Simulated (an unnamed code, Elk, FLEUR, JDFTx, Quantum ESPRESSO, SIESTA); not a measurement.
One calculation of SnTe, 7 ways

```xyz
2
Lattice="0.0000 3.1509 3.1509 3.1509 0.0000 3.1509 3.1509 3.1509 0.0000" Properties=species:S:1:pos:R:3 pbc="T T T"
Te    3.1509    3.1509    3.1509
Sn    0.0000    0.0000    0.0000
```

Alike in all runs: task equation of state; functional LDA; k mesh 7 × 7 × 7; occupations fermi-dirac, width 0.05 eV; no spin polarisation; no spin-orbit coupling. LDA stands for any of its common fits.

```
                                                                                   program and potentials  plane-wave cutoff (eV)         notes  equilibrium volume (Å³/atom)  bulk modulus (GPa)
                                              JDFTx, PseudoDojo-SR-LDA-0.4.1-standard with smoothed tails                    1088             -                         30.27                50.3
                                                                    Elk, all-electron APW+lo, large basis                       -             -                         30.26                50.5
SIESTA, files PseudoDojo sr-lda-0.4.1-standard, DZP (energy shift 0.003 Ry; two zetas on semicore shells)                       -  atomic basis                         30.70                52.0
                                                                           Quantum ESPRESSO, GBRV 1.5 LDA                     925             -                         30.17                50.7
                                                       Quantum ESPRESSO, PseudoDojo 0.4.1 SR LDA standard                    1088             -                         30.27                50.3
                                                                               FLEUR, all-electron, FLAPW                       -             -                         30.24                50.2
                                                          unnamed, all-electron LAPW, scalar-relativistic                       -             -                         30.25                50.2
```

The equilibrium volume spans 30.17 (Quantum ESPRESSO, GBRV 1.5 LDA) to 30.70 Å³/atom (SIESTA, files PseudoDojo sr-lda-0.4.1-standard, DZP (energy shift 0.003 Ry; two zetas on semicore shells)), with all-electron results at 30.24 to 30.26. The bulk modulus spans 50.2 (unnamed code, all-electron LAPW, scalar-relativistic) to 52.0 GPa (SIESTA, files PseudoDojo sr-lda-0.4.1-standard, DZP (energy shift 0.003 Ry; two zetas on semicore shells)), with all-electron results at 50.2 to 50.5. Rows in atomic bases carry the error of their basis and grid, which can be large.

The functional is the same throughout but for its coding, so the spread measures potentials, basis and numerics; runs on potential files found faulty are left out.

Wall time with 2 atoms in the input: LDA equation of state in the unnamed code, 38 s on one thread. Each time covers all that its run computed. The hosts were shared, so the times are rough. The unnamed code was a development build. Quantum ESPRESSO was version 7.5.
